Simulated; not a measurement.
Runs of the program on MnPt. It takes space group P4/mmm (No. 123, tetragonal). The conventional cell has a = 2.830 Å, b = 2.830 Å, c = 3.660 Å, α = 90.00°, β = 90.00°, γ = 90.00°. Pt (site symmetry 4/mmm) has 8 Mn at 2.71 Å and 4 Pt at 2.83 Å as nearest neighbours. Mn (site symmetry 4/mmm) is surrounded by 8 Pt at 2.71 Å and 4 Mn at 2.83 Å.

```tsv
task	level	cell	k mesh	cutoff (eV)	smearing	gap on the mesh (eV)	pressure (GPa)	moment (μB)
single point	PBE	as given	9 × 9 × 7	266	gaussian 0.016 eV	none	(a)	4.15
relaxation of cell and atoms	PBE+D3(BJ)	relaxed	9 × 9 × 7	-	fermi-dirac 0.05 eV	-	0.0	4.41
phonons	PBEsol	as given	7 × 7 × 5	285	fermi-dirac 0.05 eV	none	-	(b)
single point	PBE	as given	9 × 9 × 7	266	gaussian 0.027 eV	none	4.4	4.16
phonons	LDA	as given	7 × 7 × 5	285	fermi-dirac 0.05 eV	none	-	4.01
band structure	PBEsol	as given	9 × 9 × 7	266	fermi-dirac 0.05 eV	-	-4.1	4.14
```

Alike in all rows: potentials or basis all-electron LAPW, scalar-relativistic; spin collinear, ferromagnetic start; basis error allowed 0.001 eV/atom.

**Question.** Estimate the missing entries.

**Answer.** (a) 4.3; (b) 4.11.

Caveats: the k mesh is thin for a metal, which can move the energy by tens of meV per atom (some runs); a metal's response needs a denser mesh (some runs); spin-orbit coupling is left out, which moves the levels of the heavy elements (some runs).

A k mesh can miss the band edges, and the runs leave out spin-orbit coupling on Pt.

A gap of «none» marks a metal or a gap under the smearing width.

Wall-clock times: PBE single point (2 runs, 2 atoms), 25 s each; PBEsol band structure (2 atoms), 30 s; LDA phonon run, 86 s; PBEsol phonon run, 86 s; PBE+D3(BJ) cell relaxation (2 atoms), 95 s. They ran on 2 threads of Arm Neoverse V2. The times give a sense of scale, and aren't a controlled comparison. The hosts were shared with other jobs. The program was a development build.
